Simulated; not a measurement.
LuSi2Rh2:

```
Lu Rh Si
1.0
    -2.00250    2.00250    4.91500
     2.00250   -2.00250    4.91500
     2.00250    2.00250   -4.91500
Lu Rh Si
1 2 2
Direct
  0.00000 0.00000 0.00000
  0.25000 0.75000 0.50000
  0.75000 0.25000 0.50000
  0.63800 0.63800 0.00000
  0.36200 0.36200 0.00000
```

Base run:

| Property | Result |
| --- | --- |
| Program | unnamed code |
| Functional | BLYP |
| Potentials or basis | built-in PAW |
| Cutoff | 420 eV (not typed: the program's choice for these potentials) |
| k mesh | 9 × 9 × 9 |
| Occupations | fermi-dirac, width 0.05 eV |
| Spin | no spin polarisation |

Its results: band gap on the k mesh none (metal or under the smearing width); pressure 18.8 GPa; largest force 3.530 eV/Å.

The run is repeated on the same cell with these changes: functional from BLYP to revPBE. What comes out?

Band gap on the k mesh none (metal or under the smearing width); pressure 14.3 GPa; largest force 3.524 eV/Å.

Caveats: spin-orbit coupling is left out, which moves the levels of the heavy elements; the PAW data sets come from PBE, with cores solved anew for the run's functional, which leaves a small shift of forces and pressure; forces of over 1 eV/Å show positions far from the minimum, so gaps and moduli don't describe the material at rest; so large a pressure means that the cell lies far from this level's equilibrium, or that cutoff or potentials fall short (some runs).

Wall times with 5 atoms in the input: BLYP band structure, 9.5 s; revPBE band structure, 9.7 s. They ran on 2 threads of Intel Xeon 6975P-C (Granite Rapids). Launch command: `dft run input.yaml --threads 2 --pin off --max-ram 5632MiB --backend cpu --events-out ev --progress --plain --runs-dir out`. The times give a sense of scale, and aren't a controlled comparison. The hosts were shared with other jobs. The program was a development build.
